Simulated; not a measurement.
**InGaAs2: Ti on an In site**

Method: DFT PBE, scalar-relativistic, plane waves, PAW. (420 eV cutoff, 3×3×3 k-mesh, Gaussian smearing of 0.10 eV, no spin polarisation)

Host crystal, relaxed:

```
CELL_PARAMETERS angstrom
4.20908 0.00000 0.00000
0.00000 4.20908 0.00000
0.00000 0.00000 5.99974
ATOMIC_POSITIONS crystal
In 0.00000 0.00000 0.50000
Ga 0.50000 0.50000 0.00000
As 0.50000 0.00000 0.76927
As 0.00000 0.50000 0.23073
```

Supercell of 32 atoms, rows in host cell vectors: 0 -2 1; -2 0 -1; 2 0 -1. Atoms relax at the host's cell, keeping the symmetry that the supercell leaves at the site. The cell is small, so energies carry finite-size errors of tenths of an eV. The host is a metal. Atoms are taken from and returned to the elements' standard states.

A cell with an odd number of electrons and no spin polarisation is a metal by construction and may be lower with spin.

Defect: Ti on an In site set at (0.000, 0.000, 0.500) of the host cell. Before relaxation its nearest neighbours are 4 As at 2.65 Å.

```json
{"charge": "0", "E_f at the valence band top (eV)": "0.39", "moment (μB)": "0.00", "largest move (Å)": "0.14", "atoms near the site": "4 As at 2.52 Å"}
```

Timing: 6 of the runs behind this took 5.6 s to 3.6 min of wall time each (median 29 s), on 1 to 4 threads of AMD EPYC 7B13 (Zen 3) or Intel Xeon Platinum 8259CL (Skylake/Cascade Lake), where recorded. Some machines were shared with other jobs. The program was a development build.
